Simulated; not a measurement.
# TiO2 with Cl replacing O, one structure, two calculations

Cell: a supercell of TiO2 (space group P3_121) built from a COD entry (perhaps calculated rather than measured), with the ions relaxed around the defect (PBE).

```
CELL_PARAMETERS angstrom
7.93650 4.58214 0.00000
-7.93650 4.58214 0.00000
0.00000 0.00000 12.26600
ATOMIC_POSITIONS crystal
Ti 0.13505 0.81195 0.17248
Ti 0.15450 0.85762 0.66605
Ti 0.48204 0.51355 0.17180
Ti 0.49350 0.52717 0.66335
Ti 0.80895 0.17963 0.16499
Ti 0.82613 0.18006 0.66871
Ti 0.14563 0.30724 0.33338
Ti 0.16401 0.30971 0.82358
Ti 0.48279 0.97130 0.33419
Ti 0.48641 0.96319 0.83419
Ti 0.80159 0.61372 0.34324
Ti 0.82251 0.64015 0.83213
Ti 0.38433 0.19823 0.98620
Ti 0.36401 0.19036 0.49831
Ti 0.69442 0.84215 0.00169
Ti 0.70724 0.85947 0.49628
Ti 0.03266 0.50851 0.99506
Ti 0.02926 0.51468 0.50902
Cl 0.16619 0.07023 0.11769
O 0.23756 0.07003 0.61431
O 0.57220 0.72531 0.12102
O 0.58136 0.74039 0.61271
O 0.89864 0.39011 0.10850
O 0.91384 0.39784 0.62949
O 0.26657 0.83160 0.28462
O 0.27552 0.84502 0.78082
O 0.58794 0.49521 0.29219
O 0.61070 0.51307 0.77960
O 0.93339 0.17745 0.27973
O 0.95346 0.16457 0.77751
O 0.48864 0.10150 0.44694
O 0.49934 0.09593 0.95314
O 0.83246 0.77177 0.44329
O 0.82867 0.76531 0.94962
O 0.15914 0.43956 0.44757
O 0.16027 0.42328 0.94417
O 0.22935 0.17902 0.38511
O 0.27237 0.19599 0.86737
O 0.57306 0.84873 0.38317
O 0.55928 0.82715 0.88796
O 0.87645 0.48440 0.40302
O 0.90707 0.50983 0.88195
O 0.26832 0.43617 0.21702
O 0.27939 0.44937 0.71219
O 0.59617 0.10052 0.21712
O 0.61467 0.09490 0.72354
O 0.92435 0.71254 0.21826
O 0.94360 0.77561 0.71954
O 0.50033 0.39463 0.05512
O 0.49811 0.40320 0.54907
O 0.81748 0.05539 0.05178
O 0.83563 0.07256 0.54629
O 0.16776 0.72086 0.05249
O 0.15570 0.73225 0.55138
```

Atoms are numbered from 1 in the order listed; like atoms form one site, named after its first atom.

First run. Computed with an electronic-structure code: DFT, PBE, plane waves and PAW, scalar-relativistic, 420 eV cutoff, Γ-centred 3×3×2 k-points, Fermi–Dirac smearing 0.01 eV, cell charge +1.

| site | atom | V_zz (10²¹ V/m²) | η |
| --- | --- | --- | --- |
| Ti1 | 1 | 8.60 | 0.29 |
| Ti8 | 8 | 2.23 | 0.52 |
| Ti13 | 13 | 9.92 | 0.41 |
| Ti17 | 17 | -2.17 | 0.99 |
| Cl | 19 | -8.76 | 0.61 |
| O23 | 23 | 1.66 | 0.33 |
| O27 | 27 | 1.57 | 0.18 |
| O29 | 29 | 1.66 | 0.18 |
| O38 | 38 | -1.47 | 0.90 |
| O41 | 41 | 1.42 | 0.08 |
| O43 | 43 | 1.56 | 0.14 |
| O47 | 47 | -1.79 | 0.44 |
| O49 | 49 | 2.14 | 0.86 |
| O51 | 51 | 1.65 | 0.15 |

Second run. The same atoms and settings, except that the functional is r2SCAN and the cutoff is 500 eV.

Question: Given the first result, estimate the second.

Answer: 

```csv
site,atom,V_zz,η,change of V_zz
Ti1,1,8.46,0.30,-0.14
Ti8,8,2.18,0.52,-0.05
Ti13,13,9.72,0.41,-0.20
Ti17,17,-2.15,0.98,+0.02
Cl,19,-8.32,0.58,+0.44
O23,23,1.75,0.27,+0.09
O27,27,1.63,0.20,+0.06
O29,29,1.74,0.22,+0.08
O38,38,-1.46,0.99,+0.01
O41,41,1.49,0.07,+0.07
O43,43,1.65,0.19,+0.09
O47,47,-1.81,0.55,-0.02
O49,49,2.16,0.83,+0.02
O51,51,1.74,0.16,+0.09
```

The largest change of V_zz is on Cl, from -8.76 to -8.32. In per cent, |V_zz| changes by -2 to -1 on Ti, -5 on Cl, 0 to +6 on O (all sites that start above 0.5). The table leaves out 40 of the 54 sites, with |V_zz| up to 3.20; their tensors move by 0.09 at most along any direction. The statements above cover all sites.

The defect repeats with the cell of 54 atoms, so it feels its images: sites between two images don't show the values beside a lone defect, and zeros or small values of η there can come from the images' arrangement. O and Ti carry a gradient in the pure host already, so the values there aren't the defect's effect alone. A uniform background compensates the cell's charge.

Of two timed runs behind this (inputs of 54 atoms), the shorter needed 5.8 min of wall time and the longer 19 min, on 4 threads of Arm Neoverse V1. Launch command: `dft run input.yaml --threads 4 --pin off --max-ram 8192MiB --backend cpu --events-out ev --progress --plain --runs-dir out`. The machines were shared with other jobs. The program was a development build.
